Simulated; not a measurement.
Crystal: EuMg2Sb2.

```xyz
5
Lattice="4.6950 0.0000 0.0000 -2.3475 4.0660 0.0000 0.0000 0.0000 7.7240" Properties=species:S:1:pos:R:3 pbc="T T T"
Eu    0.0000    0.0000    0.0000
Sb    0.0000    2.7107    1.9534
Sb    2.3475    1.3553    5.7706
Mg    2.3475    1.3553    2.8517
Mg    0.0000    2.7107    4.8723
```

Base run:

| Item | Value |
| --- | --- |
| Program | unnamed code |
| Functional | PBE |
| Potentials or basis | built-in PAW |
| Cutoff | 420 eV (not typed: the program's choice for these potentials) |
| k mesh | 7 × 7 × 4 |
| Occupations | fermi-dirac, width 0.05 eV |
| Spin | collinear spin, ferromagnetic start |
| Starting moments | [7.0, 0.0, 0.0, 0.0, 0.0] μB |

Its results: band gap on the k mesh none (metal or under the smearing width); pressure 0.4 GPa; net moment 7.00 μB per cell; site moments Eu +6.86; Sb -0.02; Mg -0.00 μB; largest force 0.132 eV/Å.

**Question.** After a change of settings the same cell gave: band gap on the k mesh none (metal or under the smearing width); pressure -1.3 GPa; net moment 7.00 μB per cell; site moments Eu +6.85; Sb -0.02; Mg -0.00 μB; largest force 0.191 eV/Å. Which change was it?
A. functional from PBE to LDA
B. functional from PBE to PBEsol
C. functional from PBE to r2SCAN; cutoff from 420 eV (not typed: the program's choice for these potentials) to 500 eV (not typed: the program's choice for these potentials)

**Answer.** B.

PBEsol binds more tightly than PBE, so the same cell stands under less pressure.

Caveats: spin-orbit coupling is left out, which moves the levels of the heavy elements; a cell with one magnetic atom can't hold antiferromagnetic order, which such compounds often take; without U or exact exchange the f levels are misplaced, which can close gaps and shift moments and volumes; the PAW data sets come from PBE, with cores solved anew for the run's functional, which leaves a small shift of forces and pressure (some runs).

Wall times with 5 atoms in the input: PBEsol band structure, 35 s; PBE band structure, 36 s; LDA band structure, 49 s; r2SCAN band structure, 96 s. They ran on 2 threads of Arm Neoverse V2. Launch command: `dft run input.yaml --threads 2 --pin off --max-ram 5632MiB --backend cpu --events-out ev --progress --plain --runs-dir out`. Each time covers all that its run computed. The hosts were shared, so the times are rough. The program was a development build.
